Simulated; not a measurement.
Al2O3: a faulty run and its cure

Someone meant to compute Al2O3 with LDA, plane waves and PAW and wrote this input.

```yaml
crystal:
  lattice:
    - [1.500843248, 0.8665122532, 5.76671378]
    - [-1.500843248, 0.8665122532, 5.76671378]
    - [0.0, -1.7330245065, 5.76671378]
  atoms:
    - { symbol: Al, position: [0.8148179958, 0.8293664092, 0.808082168] }
    - { symbol: Al, position: [0.3134694777, 0.2734290809, 0.3179462095] }
    - { symbol: O, position: [0.9893619534, 0.9172359114, 0.9902907656] }
    - { symbol: O, position: [0.4485264718, 0.3908686725, 0.4424316441] }
    - { symbol: O, position: [0.2448715624, 0.135162278, 0.2209889597] }
basis:
  ecutwfc: 420
kpoints:
  mp_grid: { grid: [6, 6, 6] }
hamiltonian:
  xc: lda
scf:
  occupations: { method: gaussian, width: 0.02 }
output:
  forces: true
  stress: true
  eigenvalues: true
relax:
  adjacent_minimum: "off"
  f_tol: 0.005
  max_steps: 3
  cell: { stress_tol: 0.05 }
```

Command:

```bash
dft run input.yaml --threads 1 --pin off --max-ram 2560MiB --backend cpu --events-out ev --progress --plain --runs-dir out
```

Output, shortened (HF is the Harris–Foulkes energy, dr2 the density residual in eV):

```text
PAW frozen core: O, regenerated for the run's functional, and the local potential with it (the file was generated under x = pbe(κ = 0.804, μ = 0.2195), c = pbe(β = 0.0667))
Initial density: superposition of atomic densities, corrected by the library's trained network
SCF iter   1: HF=-2698.671615 eV  Δρ=1.52e-2  dr2=9.44e-2
SCF iter   2: HF=-2698.643809 eV  Δρ=3.05e-3  dr2=3.03e-3
SCF iter   3: HF=-2698.642839 eV  Δρ=1.14e-3  dr2=2.96e-4
SCF iter   4: HF=-2698.642731 eV  Δρ=1.21e-4  dr2=6.69e-6
   ...
SCF 1 converged in 6 iterations: F = -2698.642729 eV  dr2 = 8.59e-9
relax step   1: F+E_penalty+E_count = -2698.64272908 eV  Δ(F+E_penalty+E_count) = +0.000e0 eV  max|allowed force component| = 2.638e0 eV/Å  Δτ_max = 0.0000 Å  P = +4.133 GPa  Ω = 44.998 Å³  (6 SCF iters, dr2 threshold 1.00e-7 eV, accepted)
Crystal: 5 atoms, lattice volume = 44.250 Å³
Basis set: ecut = 420 eV, 825 PW (Γ), FFT grids on a1−a3, a2−a3, a3
Initial density: handed on by an earlier stage of this run
SCF 2 converged in 6 iterations: F = -2699.119160 eV  dr2 = 1.68e-8
relax step   2: F+E_penalty+E_count = -2699.11915954 eV  Δ(F+E_penalty+E_count) = -4.764e-1 eV  max|allowed force component| = 1.710e0 eV/Å  Δτ_max = 0.1228 Å  P = +2.808 GPa  Ω = 44.250 Å³  energy of the carried Pulay correction = +5.109e-3 eV  (6 SCF iters, dr2 threshold 5.00e-7 eV, accepted)
Crystal: 5 atoms, lattice volume = 44.007 Å³
Basis set: ecut = 420 eV, 823 PW (Γ), FFT grids on a1−a3, a2−a3, a3
SCF iter   6: HF=-2699.340491 eV  Δρ=1.25e-5  dr2=3.37e-8
SCF iter   7: HF=-2699.340491 eV  Δρ=2.39e-6  dr2=1.23e-9
SCF iter   8: F=-2699.340491 eV  HF=-2699.340491 eV  Δρ=4.54e-7  dr2=2.64e-11
SCF 3 converged in 8 iterations: F = -2699.340491 eV  dr2 = 2.64e-11
relax step   3: F+E_penalty+E_count = -2699.34049063 eV  Δ(F+E_penalty+E_count) = -2.213e-1 eV  max|allowed force component| = 3.392e-1 eV/Å  Δτ_max = 0.1249 Å  P = +1.835 GPa  Ω = 44.007 Å³  energy of the carried Pulay correction = +6.784e-3 eV  (8 SCF iters, accepted)
Step failed. What follows is not a result of the run: it is the report of the last solve that finished, which converged after 8 SCF iterations.
Free energy (F): -2699.340491 eV
E sigma→0 (E₀):  -2699.340491 eV
Fermi energy:    10.001678 eV
--- Forces (eV/Å), atoms counted from 1 ---
  atom   1  Al    -0.03810996     0.00515596     0.27537026
  atom   2  Al     0.03079105     0.00325918    -0.05881752
  atom   3  O     -0.05911639     0.01326665     0.21822996
  atom   4  O      0.07721380    -0.04637926    -0.33915042
  atom   5  O     -0.01077808     0.02469762    -0.09562249
--- Stress (GPa, compression-positive) ---
        3.462547      -0.905690       0.278010
       -0.905690       2.236323      -0.046107
        0.278010      -0.046107      -3.524160
  P = ⅓ Tr σ = 0.7249 GPa (7.249 kbar)
```

Problem. Which fault does the input hold?
A. A relaxation cut at too few steps
B. Two atoms' positions swapped
C. Lattice vectors in bohr read as angstrom
D. Spin-orbit coupling without non-collinear spin
E. A Hubbard U on a shell that the atom lacks

Solution. A. Forces or stress still stood over their tolerances at the last step allowed. The cure is more steps.

Fix:

```diff
 relax:
-  max_steps: 3
+  max_steps: 100
```

Result of the mended run: a pressure of -0.03 GPa, a gap on the mesh of 4.36 eV.

The mended run took 92 s on 1 thread of Arm Neoverse V1 (shared host), peak memory 0.37 GiB.

This form isn't the usual stable structure of the compound.